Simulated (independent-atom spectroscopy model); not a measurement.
# Photoelectron survey of Te₈Rh₃

Material: Te₈Rh₃, density 8.027 g/cm³ (from a DFT-relaxed cell). Simulated survey. Each area is atoms × Dirac-Hartree-Slater cross section × dipole angular factor (unpolarised light) × TPP-2M mean free path, with flat transmission and tabulated elemental binding energies, so there are no chemical shifts. The TPP-2M gap parameter is set to 0, which shortens the paths if the solid is an insulator. At this photon energy non-dipole terms are ignored and TPP-2M is extrapolated. Listed are full shells bound by more than 14 eV, with kinetic energy above 150 eV and area above 1 % of the strongest (a doublet is listed only if both partners pass the cuts on binding and kinetic energy, and then whole if its stronger partner passes 1 %); Auger lines and the 2s levels of N, O and F are left out, and shallow levels are bands in real solids.

Input settings:

```yaml
task: "xps"
elements: ["Te", "Rh"]
counts: [8, 3]
density: 8.027   # g/cm^3
photon_energy: 9251.7   # eV
source_analyser_angle: 60   # deg
valence_electrons: 75
tpp_gap_parameter: 0.0   # eV
```

Conditions: photon energy 9251.7 eV, 60° between source and analyser.

```csv
binding energy (eV),assignment,relative intensity
103.3,Te 4p,7.9
169.4,Te 4s,4.5
496.5,Rh 3p3/2,4.9
521.3,Rh 3p1/2,2.8
573.0,Te 3d5/2,6.1
583.4,Te 3d3/2,4.5
628.1,Rh 3s,5.0
820.8,Te 3p3/2,24.8
870.8,Te 3p1/2,14.3
1006.0,Te 3s,19.6
3004.0,Rh 2p3/2,24.1
3146.0,Rh 2p1/2,13.6
3412.0,Rh 2s,19.2
4341.0,Te 2p3/2,100.0
4612.0,Te 2p1/2,56.0
4939.0,Te 2s,55.3
```

Question: How do the shares of the listed intensity compare with the atomic fractions?

Answer: Te: 80.8 % of the intensity, 72.7 % of the atoms; Rh: 19.2 % of the intensity, 27.3 % of the atoms. Subshell cross sections and mean free paths differ from peak to peak.
